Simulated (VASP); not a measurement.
# HgS (P3_221) in VASP: a series of runs, part 2 of 2

VASP 6.6.1. Earlier steps stand in the parts before.

## 3. Relaxation of cell and atoms, LDA

This run uses another cell than the first one, of 23.55 Å³/atom, 0.975 times its volume.

Input file INCAR:

```
  PREC = Accurate
  ENCUT = 600
  EDIFF = 1E-6
  ISMEAR = 0
  SIGMA = 0.03
  LREAL = False
  LASPH = True
  NELM = 80
  ALGO = Normal
  ISIF = 3
  LWAVE = False
  LCHARG = False
  IBRION = 2
  NSW = 90
  EDIFFG = -0.01
  KPAR = 2
```

Input file KPOINTS:

```
Automatic mesh
0
Gamma
  9 9 3
```

Input file POSCAR:

```
HgS
1.0
    4.1450000000      0.0000000000      0.0000000000
   -2.0725000000      3.5896752987      0.0000000000
    0.0000000000      0.0000000000      9.4960000000
Hg S
3 3
Direct
    0.7198000000      0.0000000000      0.6666666667
    0.0000000000      0.7198000000      0.3333333333
    0.2802000000      0.2802000000      0.0000000000
    0.4889000000      0.0000000000      0.1666666667
    0.0000000000      0.4889000000      0.8333333333
    0.5111000000      0.5111000000      0.5000000000
```

Potentials or basis: VASP PAW LDA potentials, release 64 (Hg, S).

Started as:

```bash
> cat potpaw_LDA.64/Hg/POTCAR potpaw_LDA.64/S/POTCAR > POTCAR
> mpirun -np 2 vasp_std > vasp.out
```

OUTCAR:

```text
PREC = Accurate
   ENCUT = 600
   EDIFF = 1E-6
   ISMEAR = 0
   LREAL = False
   LASPH = True
   NELM = 80
   ISIF = 3
   IBRION = 2
   NSW = 90
   EDIFFG = -0.01

 ion  position               nearest neighbor table
   1  0.720  0.000  0.667-   5 2.37   6 2.37   5 3.09   6 3.09   5 3.29   6 3.29   3 3.75   2 3.75

   2  0.000  0.720  0.333-   4 2.37   6 2.37   4 3.09   6 3.09   4 3.29   6 3.29   3 3.75   1 3.75

   3  0.280  0.280  0.000-   5 2.37   4 2.37   5 3.09   4 3.09   4 3.29   5 3.29   1 3.75   2 3.75

   4  0.489  0.000  0.167-   2 2.37   3 2.37   2 3.09   3 3.09   2 3.29   3 3.29
   5  0.000  0.489  0.833-   1 2.37   3 2.37   1 3.09   3 3.09   1 3.29   3 3.29
   6  0.511  0.511  0.500-   2 2.37   1 2.37   2 3.09   1 3.09   1 3.29   2 3.29

  LATTYP: Found a hexagonal cell.
 ALAT       =     4.1450000000
 C/A-ratio  =     2.2909529554

  Lattice vectors:

 A1 = (   4.1450000000,   0.0000000000,   0.0000000000)
 A2 = (  -2.0725000000,   3.5896752987,   0.0000000000)
 A3 = (   0.0000000000,   0.0000000000,   9.4960000000)

Analysis of symmetry for initial positions (statically):
=====================================================================
 Subroutine PRICEL returns:
 Original cell was already a primitive cell.

 Routine SETGRP: Setting up the symmetry group for a
 hexagonal supercell.

 Subroutine GETGRP returns: Found  6 space group operations
 (whereof  2 operations were pure point group operations)
 out of a pool of 24 trial point group operations.

The static configuration has the point symmetry C_2 .
 The point group associated with its full space group is D_3 .

Analysis of symmetry for dynamics (positions and initial velocities):
=====================================================================
 Subroutine PRICEL returns:
 Original cell was already a primitive cell.

 Routine SETGRP: Setting up the symmetry group for a
[... 153 lines left out ...]
   NGX = 17   NGY = 17   NGZ = 37

--------------------------------------- Ionic step        1  -------------------------------------------

 number of electron      54.0000002 magnetization

 Free energy of the ion-electron system (eV)
  ---------------------------------------------------
  ext. energy  EPLUGINS =         0.00000000
  ---------------------------------------------------
  free energy    TOTEN  =       -17.79001032 eV

  energy without entropy =      -17.79001032  energy(sigma->0) =      -17.79001032

------------------------ aborting loop because EDIFF is reached ----------------------------------------

  FORCE on cell =-STRESS in cart. coord.  units (eV):
  Direction    XX          YY          ZZ          XY          YZ          ZX
  --------------------------------------------------------------------------------------
  -------------------------------------------------------------------------------------
  Total       -0.8974956     -0.8974956     -0.9587065     -0.0000000      0.0000000      0.0000000
  in kB      -10.1770644    -10.1770644    -10.8711585     -0.0000000      0.0000000      0.0000000
  external PRESSURE =     -10.4084291 kB  Pullay stress =       0.0000000 kB
[... 101 lines left out ...]
  FREE ENERGIE OF THE ION-ELECTRON SYSTEM (eV)
  ---------------------------------------------------
  free  energy   TOTEN  =       -17.8034935269 eV

  energy  without entropy=      -17.8034935269  energy(sigma->0) =      -17.80349353

[... ionic steps 4 to 23 ...]

--------------------------------------- Ionic step       24  -------------------------------------------

 number of electron      54.0000001 magnetization

------------------------ aborting loop because EDIFF is reached ----------------------------------------
[... 75 lines left out ...]
--------------------------------------- Ionic step       26  -------------------------------------------

 number of electron      54.0000001 magnetization

 Free energy of the ion-electron system (eV)
  ---------------------------------------------------
  ext. energy  EPLUGINS =         0.00000000
  ---------------------------------------------------
  free energy    TOTEN  =       -17.86674957 eV

  energy without entropy =      -17.86674957  energy(sigma->0) =      -17.86674957

 E-fermi :   3.1078     XC(G=0): -10.5392

 val. band max:        2.9309038930   @ k =   0.0000   0.1111   0.3333
 cond. band min:       3.8004240447   @ k =   0.0000   0.0000   0.0000
 fundamental gap:      0.8695201517
 Fermi energy:         3.1077886255

 k-point     1 :       0.0000    0.0000    0.0000
  band No.  band energies     occupation
      1     -10.6615      2.00000
      2      -9.6484      2.00000
      3      -9.6484      2.00000
      4      -4.5093      2.00000
      5      -4.5093      2.00000
      6      -4.1264      2.00000
[... 829 lines left out ...]
     31       7.2435      0.00000
     32       8.1243      0.00000

 [... further k-points ...]
[... 5 lines left out ...]
  --------------------------------------------------------------------------------------
  -------------------------------------------------------------------------------------
  Total       -0.0490768     -0.0490768     -0.0269287      0.0000000     -0.0000000      0.0000000
  in kB       -0.5989576     -0.5989576     -0.3286518      0.0000000     -0.0000000      0.0000000
  external PRESSURE =      -0.5088557 kB  Pullay stress =       0.0000000 kB
[... 21 lines left out ...]
  FREE ENERGIE OF THE ION-ELECTRON SYSTEM (eV)
  ---------------------------------------------------
  free  energy   TOTEN  =       -17.8667495675 eV

  energy  without entropy=      -17.8667495675  energy(sigma->0) =      -17.86674957

 reached required accuracy - stopping structural energy minimisation
```

OSZICAR:

```text
N       E                     dE             d eps       ncg     rms          rms(c)
DAV:   1     0.433443660076E+03    0.43344E+03   -0.28114E+04  1984   0.174E+03
DAV:   2     0.923916483935E+01   -0.42420E+03   -0.41293E+03  2144   0.389E+02
DAV:   3    -0.190242952910E+02   -0.28263E+02   -0.28115E+02  2408   0.954E+01
DAV:   4    -0.194371613425E+02   -0.41287E+00   -0.41198E+00  2168   0.119E+01
[... 206 lines left out ...]
       N       E                     dE             d eps       ncg     rms          rms(c)
DAV:   1    -0.178667902018E+02   -0.70629E-04   -0.21032E-02  1984   0.765E-01    0.541E-02
DAV:   2    -0.178667543151E+02    0.35887E-04   -0.18767E-04  2416   0.116E-01    0.167E-02
DAV:   3    -0.178667501999E+02    0.41152E-05   -0.14364E-05  2304   0.273E-02    0.159E-02
DAV:   4    -0.178667495675E+02    0.63235E-06   -0.12872E-06  1208   0.736E-03
  26 F= -.17866750E+02 E0= -.17866750E+02  d E =-.308190E-04
```

CONTCAR:

```text
HgS
   1.00000000000000
     4.0388366276709915    0.0000000000000000    0.0000000000000000
    -2.0194183138354957    3.4977351213106114    0.0000000000000000
    -0.0000000000000000   -0.0000000000000000    9.2928123938419525
  Hg              S
     3     3
Direct
     0.6783245779288699    0.0000000000000000    0.6666666667000030
     0.9999999999999993    0.6783245779288681    0.3333333332999970
     0.3216754220711309    0.3216754220711317    1.0000000000000000
     0.5229866078176207    1.0000000000000000    0.1666666667000030
     0.0000000000000010    0.5229866078176227    0.8333333332999970
     0.4770133921823783    0.4770133921823773    0.5000000000000000

  0.00000000E+00  0.00000000E+00  0.00000000E+00
  0.00000000E+00  0.00000000E+00  0.00000000E+00
  0.00000000E+00  0.00000000E+00  0.00000000E+00
  0.00000000E+00  0.00000000E+00  0.00000000E+00
  0.00000000E+00  0.00000000E+00  0.00000000E+00
  0.00000000E+00  0.00000000E+00  0.00000000E+00
```

Wall time 17 min (2 MPI ranks of Intel Xeon Platinum 8259CL at 2.50GHz (Skylake/Cascade Lake), shared host); peak memory 0.34 GiB.

Results:

```yaml
Free_energy: -17.8667 eV
Relaxed_volume: 21.88 Å³/atom
Relaxed_cell: a = 4.039 Å, b = 4.039 Å, c = 9.293 Å, α = 90.00°, β = 90.00°, γ = 120.00°
Space_group_after_relaxing_to_0.05_Å: P3_221 (No. 154)
Energy_gained_by_relaxing: 12.8 meV/atom
Ionic_steps: 26
Pressure_after_relaxing: -0.1 GPa
Largest_force_after_relaxing: 0.009 eV/Å
Band_gap_on_the_k_mesh: 0.87 eV, indirect (least direct gap 0.92 eV)
```

Forces on the atoms (eV/Å):
```
Hg   0.009  0.000  0.000
Hg  -0.005  0.008  0.000
Hg  -0.005 -0.008  0.000
S   -0.008  0.000  0.000
S    0.004 -0.007  0.000
S    0.004  0.007  0.000
```

Step by step:
| step | energy change (eV) | largest force (eV/Å) | pressure (GPa) | volume (Å³) |
| --- | --- | --- | --- | --- |
| 1 | 0.0000 | 0.1792 | -1.04 | 141.29 |
| 2 | -0.0134 | 0.3133 | 0.32 | 138.19 |
| 3 | -0.0135 | 0.3249 | 0.43 | 137.93 |
| 4 | -0.0262 | 0.2462 | 0.32 | 137.10 |
| 5 | -0.0452 | 0.1320 | 0.13 | 134.63 |
| 6 | -0.0458 | 0.1448 | 0.10 | 134.17 |
| 7 | -0.0495 | 0.1312 | -0.16 | 134.41 |
| 8 | -0.0549 | 0.0910 | -0.85 | 135.12 |
| 9 | -0.0562 | 0.0878 | -0.79 | 135.00 |
| 10 | -0.0597 | 0.0769 | -0.64 | 134.63 |
| 11 | -0.0651 | 0.0561 | -0.35 | 133.89 |
| 12 | -0.0692 | 0.1058 | 0.28 | 132.42 |
| 13 | -0.0706 | 0.0965 | 0.19 | 132.40 |
| 14 | -0.0730 | 0.0683 | -0.05 | 132.34 |
| 15 | -0.0733 | 0.0550 | -0.17 | 132.31 |
| 16 | -0.0746 | 0.0567 | -0.03 | 131.92 |
| 17 | -0.0757 | 0.0595 | 0.24 | 131.23 |
| 18 | -0.0765 | 0.0182 | -0.10 | 131.52 |
| 19 | -0.0765 | 0.0184 | -0.07 | 131.50 |
| 20 | -0.0766 | 0.0154 | 0.00 | 131.35 |
| 21 | -0.0767 | 0.0143 | 0.01 | 131.29 |
| 22 | -0.0767 | 0.0120 | 0.06 | 131.18 |
| 23 | -0.0767 | 0.0133 | 0.02 | 131.25 |
| 24 | -0.0767 | 0.0118 | -0.02 | 131.29 |
| 25 | -0.0767 | 0.0106 | -0.04 | 131.32 |
| 26 | -0.0767 | 0.0093 | -0.05 | 131.28 |

Final structure:
```xyz
6
Lattice="4.0388 0.0000 0.0000 -2.0194 3.4977 0.0000 0.0000 0.0000 9.2928" Properties=species:S:1:pos:R:3 pbc="T T T"
Hg    2.7396    0.0000    6.1952
Hg    2.6690    2.3726    3.0976
Hg    0.6496    1.1251    9.2928
S     0.0928    3.4977    1.5488
S    -1.0561    1.8293    7.7440
S     0.9633    1.6685    4.6464
```

Caveat: spin-orbit coupling is left out, which moves the levels of the heavy elements; an odd mesh through Γ misses points on the zone boundary, where band edges often lie. LDA usually gives volumes a few per cent too small.

## 4. Relaxation of cell and atoms, LDA

This run uses another cell than the first one, of 21.88 Å³/atom, 0.906 times its volume.

INCAR, as its differences from that of step 3:

```diff
@@ -2,3 +2,3 @@
   ENCUT = 600
-  EDIFF = 1E-6
+  EDIFF = 1E-7
   ISMEAR = 0
@@ -14,3 +14,3 @@
   NSW = 90
-  EDIFFG = -0.01
+  EDIFFG = -0.005
   KPAR = 2
```

KPOINTS is that of step 3.

Input file POSCAR:

```
HgS                                     
1.0
    4.0388366277      0.0000000000      0.0000000000
   -2.0194183138      3.4977351213      0.0000000000
   -0.0000000000     -0.0000000000      9.2928123938
  Hg              S             
     3     3
Direct
     0.6783245779288699    0.0000000000000000    0.6666666667000030
     0.9999999999999993    0.6783245779288681    0.3333333332999970
     0.3216754220711309    0.3216754220711317    1.0000000000000000
     0.5229866078176207    1.0000000000000000    0.1666666667000030
     0.0000000000000010    0.5229866078176227    0.8333333332999970
     0.4770133921823783    0.4770133921823773    0.5000000000000000
```

Started as:

```bash
> cat potpaw_LDA.64/Hg/POTCAR potpaw_LDA.64/S/POTCAR > POTCAR
> mpirun -np 2 vasp_std > vasp.out
```

Wall time 4.3 min (2 MPI ranks of Intel Xeon Platinum 8259CL at 2.50GHz (Skylake/Cascade Lake), shared host); peak memory 0.3 GiB.

The run converged. Its results:

- Free energy: -17.8661 eV
- Energy gained by relaxing: 0.0 meV/atom
- Ionic steps: 7
- Pressure after relaxing: 0.0 GPa
- Largest force after relaxing: 0.003 eV/Å
- Band gap on the k mesh: 0.89 eV, indirect (least direct gap 0.94 eV)

Forces in eV/Å, atoms in the order of the input:
```
Hg   0.003  0.000  0.000
Hg  -0.002  0.003  0.000
Hg  -0.002 -0.003  0.000
S    0.001  0.000  0.000
S   -0.001  0.001  0.000
S   -0.001 -0.001  0.000
```

Step by step:
| step | energy change (eV) | largest force (eV/Å) | pressure (GPa) | volume (Å³) |
| --- | --- | --- | --- | --- |
| 1 | 0.0000 | 0.0089 | -0.04 | 131.28 |
| 2 | 0.0000 | 0.0084 | 0.04 | 131.17 |
| 3 | 0.0000 | 0.0085 | 0.02 | 131.19 |
| 4 | 0.0000 | 0.0081 | 0.01 | 131.20 |
| 5 | -0.0001 | 0.0070 | 0.01 | 131.24 |
| 6 | -0.0001 | 0.0048 | -0.01 | 131.30 |
| 7 | -0.0002 | 0.0033 | 0.02 | 131.28 |

Final structure:
```cif
data_structure
_symmetry_space_group_name_H-M 'P 1'
_symmetry_Int_Tables_number 1
_cell_length_a 4.0360
_cell_length_b 4.0360
_cell_length_c 9.3063
_cell_angle_alpha 90.000
_cell_angle_beta 90.000
_cell_angle_gamma 120.000
_cell_volume 131.28
loop_
_atom_site_label
_atom_site_type_symbol
_atom_site_fract_x
_atom_site_fract_y
_atom_site_fract_z
_atom_site_occupancy
Hg1 Hg 0.68008 0.00000 0.66667 1
Hg2 Hg 0.00000 0.68008 0.33333 1
Hg3 Hg 0.31992 0.31992 0.00000 1
S1 S 0.52231 0.00000 0.16667 1
S2 S 0.00000 0.52231 0.83333 1
S3 S 0.47769 0.47769 0.50000 1
```

Levels at points of the mesh, in eV from the valence-band top:
```csv
k point,band 23,band 24,band 25,band 26,band 27,band 28,band 29,band 30,band 31,band 32
"(0.00, 0.00, 0.00)",-1.50,-1.29,-0.45,-0.05,-0.05,0.89,3.03,3.03,4.94,4.94
```

Caveat: spin-orbit coupling is left out, which moves the levels of the heavy elements; an odd mesh through Γ misses points on the zone boundary, where band edges often lie.

## 5. Relaxation of cell and atoms, PBE

This run uses another cell than the first one, of 23.55 Å³/atom, 0.975 times its volume.

Input file INCAR:

```
PREC     = Accurate       # precision mode
ENCUT    = 600            # plane-wave cutoff, eV
EDIFF    = 1E-6           # SCF threshold, eV
ISMEAR   = 0              # smearing method
SIGMA    = 0.03           # smearing width, eV
LREAL    = False          # projectors in reciprocal space
LASPH    = True           # aspherical terms in the spheres
NELM     = 80             # most SCF steps
ALGO     = Normal         # electronic algorithm
ISIF     = 3              # what is computed and relaxed
LWAVE    = False          # write WAVECAR
LCHARG   = False          # write CHGCAR
GGA      = PE             # functional
IBRION   = 2              # ionic algorithm
NSW      = 90             # ionic steps
EDIFFG   = -0.01          # ionic threshold
KPAR     = 2
```

KPOINTS is that of step 4.

Input file POSCAR:

```
HgS
1.0
    4.1450000000      0.0000000000      0.0000000000
   -2.0725000000      3.5896752987      0.0000000000
    0.0000000000      0.0000000000      9.4960000000
Hg S
3 3
Direct
    0.7198000000      0.0000000000      0.6666666667
    0.0000000000      0.7198000000      0.3333333333
    0.2802000000      0.2802000000      0.0000000000
    0.4889000000      0.0000000000      0.1666666667
    0.0000000000      0.4889000000      0.8333333333
    0.5111000000      0.5111000000      0.5000000000
```

Potentials or basis: VASP PAW PBE potentials, release 64 (Hg, S).

Started as:

```bash
> cat potpaw_PBE.64/Hg/POTCAR potpaw_PBE.64/S/POTCAR > POTCAR
> mpirun -np 2 vasp_std > vasp.out
```

It took 9.1 min on 2 MPI ranks of AMD EPYC 9R45 (Zen 5), shared host; peak memory 0.4 GiB.

The run converged. Its results:

```yaml
Free_energy: -13.6735 eV
Relaxed_volume: 28.12 Å³/atom
Relaxed_cell: a = 4.462 Å, b = 4.462 Å, c = 9.782 Å, α = 90.00°, β = 90.00°, γ = 120.00°
Space_group_after_relaxing_to_0.05_Å: P3_221 (No. 154)
Energy_gained_by_relaxing: 35.2 meV/atom
Ionic_steps: 26
Pressure_after_relaxing: 0.0 GPa
Largest_force_after_relaxing: 0.007 eV/Å
Band_gap_on_the_k_mesh: 1.80 eV, indirect (least direct gap 1.84 eV)
```

Forces on the atoms (eV/Å):
```
Hg  -0.007  0.000  0.000
Hg   0.003 -0.006  0.000
Hg   0.003  0.006  0.000
S    0.003  0.000  0.000
S   -0.002  0.003  0.000
S   -0.002 -0.003  0.000
```

Step by step:
```tsv
step	energy change (eV)	largest force (eV/Å)	pressure (GPa)	volume (Å³)
1	0.0000	0.4195	4.72	141.29
2	-0.0964	0.4759	-1.80	155.95
3	-0.1350	0.1921	0.14	150.49
4	-0.1429	0.1702	0.12	151.23
5	-0.1609	0.0993	0.11	153.47
6	-0.1706	0.1514	0.22	157.92
7	-0.1714	0.1363	0.20	157.03
8	-0.1761	0.1282	-0.49	159.73
9	-0.1761	0.1284	-0.46	159.67
10	-0.1795	0.1197	-0.39	159.93
11	-0.1884	0.0921	-0.25	160.73
12	-0.2000	0.0517	0.05	162.32
13	-0.1930	0.1087	0.66	165.53
14	-0.2024	0.0370	0.24	163.37
15	-0.2058	0.0943	-0.08	165.47
16	-0.2062	0.1215	-0.23	166.47
17	-0.2095	0.0652	-0.08	167.21
18	-0.2106	0.0284	0.05	167.82
19	-0.2106	0.0280	0.09	167.98
20	-0.2110	0.0221	-0.06	168.63
21	-0.2110	0.0223	-0.05	168.62
22	-0.2111	0.0131	0.01	168.59
23	-0.2112	0.0114	0.02	168.58
24	-0.2111	0.0159	0.05	168.57
25	-0.2112	0.0105	0.02	168.58
26	-0.2112	0.0069	-0.02	168.70
```

Final structure:
```yaml
crystal:
  lattice:
    - [4.46248, 0.00000, 0.00000]
    - [-2.23124, 3.86462, 0.00000]
    - [0.00000, 0.00000, 9.78238]
  atoms:
    - { symbol: Hg, position: [0.76825, 0.00000, 0.66667] }
    - { symbol: Hg, position: [0.00000, 0.76825, 0.33333] }
    - { symbol: Hg, position: [0.23175, 0.23175, 0.00000] }
    - { symbol: S, position: [0.44882, 0.00000, 0.16667] }
    - { symbol: S, position: [0.00000, 0.44882, 0.83333] }
    - { symbol: S, position: [0.55118, 0.55118, 0.50000] }
```

Levels at points of the mesh, in eV from the valence-band top:
| k point | band 24 | band 25 | band 26 | band 27 | band 28 | band 29 | band 30 | band 31 |
| --- | --- | --- | --- | --- | --- | --- | --- | --- |
| (0.00, 0.00, 0.00) | -1.20 | -0.09 | -0.03 | -0.03 | 1.80 | 3.50 | 3.50 | 4.69 |

Caveat: the volume moved by over 15 % at a fixed basis, so the end points are rough; spin-orbit coupling is left out, which moves the levels of the heavy elements; an odd mesh through Γ misses points on the zone boundary, where band edges often lie; the volume moved by +19 % from the deposited cell, more than functionals usually miss.

## 6. Summary

```tsv
level	potentials or basis	gap on the mesh (eV)	pressure (GPa)	relaxed volume (Å³/atom)
rev-vdW-DF2	VASP PAW PBE potentials, release 64 (Hg, S)	1.15	0.0	24.17
LDA	VASP PAW LDA potentials, release 64 (Hg, S)	0.89	0.0	21.88
PBE	VASP PAW PBE potentials, release 64 (Hg, S)	1.80	0.0	28.12
```

Alike in all rows: task relaxation of cell and atoms; no spin polarisation; cell relaxed; k mesh 9 × 9 × 3; cutoff (eV) 600; smearing gaussian 0.03 eV.

Caveats: spin-orbit coupling is left out, which moves the levels of the heavy elements; an odd mesh through Γ misses points on the zone boundary, where band edges often lie; the PAW data sets were made with another functional, which shifts forces and pressure a little (some runs); the volume moved by over 15 % at a fixed basis, so the end points are rough (some runs); the volume moved by +19 % from the deposited cell, more than functionals usually miss (some runs).

Absolute energies hang on the potentials; compare differences alone.
